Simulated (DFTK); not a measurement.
TaRu:

```
Ta Ru
1.0
     3.18700    0.00000    0.00000
     0.00000    3.18700    0.00000
     0.00000    0.00000    3.18700
Ta Ru
1 1
Direct
  0.48425 0.49952 0.50697
  0.99765 0.98340 0.00617
```

The cell isn't the ideal one: atoms moved at random, drawn with an rms of 0.05 Å.

Base run:

```yaml
Program: DFTK 0.8.2
Functional: PBE
Potentials_or_basis: dojo.nc.sr.pbe.v0_4_1.standard.upf (PBE)
Cutoff: 1143 eV
k_mesh: 8 × 8 × 8
Occupations: fermi-dirac, width 0.05 eV
Spin: no spin polarisation
```

Its results: band gap on the k mesh none (metal or under the smearing width); pressure -2.4 GPa; largest force 0.267 eV/Å.

**Question.** The run is repeated on the same cell with these changes: functional from PBE to PBEsol; potentials or basis from dojo.nc.sr.pbe.v0_4_1.standard.upf (PBE) to dojo.nc.sr.pbesol.v0_4_1.standard.upf (PBEsol). What comes out?

**Answer.** Band gap on the k mesh none (metal or under the smearing width); pressure -10.2 GPa; largest force 0.231 eV/Å.

Wall-clock times with 2 atoms in the input: PBE single point, 19 min; PBEsol single point, 20 min. They ran on one thread of Intel Xeon 6975P-C (Granite Rapids). The times give a sense of scale, and aren't a controlled comparison. The hosts were shared with other jobs, which can slow a run.
